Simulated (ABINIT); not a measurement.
# SrO in ABINIT: the effect of target pressure

Crystal: SrO.

```xyz
2
Lattice="0.0000 2.5663 2.5663 2.5663 0.0000 2.5663 2.5663 2.5663 0.0000" Properties=species:S:1:pos:R:3 pbc="T T T"
Sr    2.5663    2.5663    2.5663
O     0.0000    0.0000    0.0000
```

Alike in all runs:

* Program: ABINIT 10.8.3 (patched build)
* Task: relaxation of cell and atoms
* Functional: PBE
* Potentials or basis: JTH PAW PBE v2.0
* Cutoff: 626 eV
* k mesh: 9 × 9 × 9
* Occupations: fermi-dirac, width 0.05 eV
* Spin: no spin polarisation

Each run relaxes the cell or the atoms first.

| target pressure | relaxed volume (Å³/atom) | gap on the mesh (eV) |
| --- | --- | --- |
| 0 GPa | 17.50 | 3.38 |
| 5 GPa | 16.60 | 3.36 |
| 10 GPa | 15.91 | 3.33 |
| 20 GPa | 14.86 | 3.23 |
| 30 GPa | ? | ? |

Question: What does the run with target pressure 30 GPa give?

Answer: Relaxed volume 14.08 Å³/atom; gap on the mesh 3.10 eV.

Worked out: In Murnaghan's law V^(-B') rises as a straight line in P. The other rows fit best with B' = 4.2, V0 = 17.50 Å³/atom and B0 = 85 GPa, which gives 14.10 Å³/atom at 30 GPa, against the run's 14.08. A parabola through the other rows of the gap on the mesh, of slope -0.0173 eV per GPa there, extrapolates to 3.08 eV, against the run's 3.10.

Caveats: an odd mesh through Γ misses points on the zone boundary, where band edges often lie; the volume moved by over 15 % (some runs).

Time and hardware: 5 timed runs behind this (PBE cell relaxation; inputs of 2 atoms) took 48 to 75 s of wall time each (median 64 s), on one thread of Arm Neoverse V2. Launch command: `abinit run.abi > log 2>&1`. The hosts were shared with other jobs.
